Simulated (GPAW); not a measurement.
MgSi:

```
Si Mg
1.0
     5.33040   -1.48281    0.00000
     5.33040    1.48281    0.00000
    -1.65271    0.00000    4.48063
Si Mg
2 2
Cartesian
  3.4431 0.0000 0.7096
  5.5650 0.0000 3.7710
  0.6088 0.0000 1.4071
  8.3993 0.0000 3.0735
```

The cell comes from a database or a generator and needn't be the stable form of this composition.

Base run:

- Program: GPAW 26.7.0
- Functional: LDA
- Potentials or basis: the program's PAW data sets (release 1.2.1) made for this functional
- Cutoff: 600 eV
- Basis: pw
- k mesh: 8 × 8 × 5
- Occupations: fermi-dirac, width 0.05 eV
- Spin: no spin polarisation

Its results: pressure -2.8 GPa; largest force 0.063 eV/Å.

The run is repeated on the same cell with these changes: cutoff from 600 eV to 800 eV; k mesh from 8 × 8 × 5 to 6 × 6 × 4. What comes out?

Pressure -2.2 GPa; largest force 0.260 eV/Å.

Caveats: some runs use coarse meshes; the cutoff is short for stress and forces, so pressures can be off by a GPa or more (some runs).

Not every run made on this cell is shown here.

Wall-clock times with 4 atoms in the input: LDA single point, 49 s on one thread of Intel Xeon 6975P-C (Granite Rapids); LDA band structure, 4.2 min on one thread of Arm Neoverse V2. Each time covers all that its run computed. The hosts were shared, so the times are rough.
